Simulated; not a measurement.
Ta5As4 (I4/m): electronic heat capacity and spin susceptibility from the density of states

All numbers below come from DFT PBE, scalar-relativistic, plane waves, PAW.

Plane waves to 420 eV, a k mesh through Γ of 12×12×12 on the computed 9-atom cell and Gaussian smearing (0.10 eV); no spin polarisation.

Relaxed cell: I4/m, a = 9.891 Å, b = 9.891 Å, c = 3.445 Å, α = 90.00°, β = 90.00°, γ = 90.00°, 9 atoms in the primitive cell. Whether it is the stable form of this composition wasn't checked.

The density of states at the Fermi level is 2.763 states/eV in the cell of 9 atoms (1 formula unit; both spins, tetrahedra on a 18×18×18 mesh).

What Sommerfeld coefficient and Pauli susceptibility does this give?

Per formula unit N(E_F) = 2.763 states/eV. γ = (π²/3) k_B² N(E_F) N_A = 2.357 mJ/(mol K²) per state/eV, so γ = 6.5 mJ/(mol K²), a mole of formula units. χ_P = μ_B² N(E_F) N_A = 3.23×10⁻⁵ emu/mol per state/eV gives 8.9×10⁻⁵ emu/mol. This is the bare band result: a measured γ of the same phase is as a rule larger by a factor 1 + λ from phonons and spin fluctuations, the spin part of χ is larger by the Stoner factor, and a measured χ also holds orbital and core terms. N(E_F) at one energy is sensitive to the mesh where the density of states has sharp peaks.

Spin-orbit coupling is left out, which matters for the bands of heavy elements.

Cost: 1 run of about 7.7 core-minutes, on Intel Xeon 6975P-C (Granite Rapids) (shared hosts).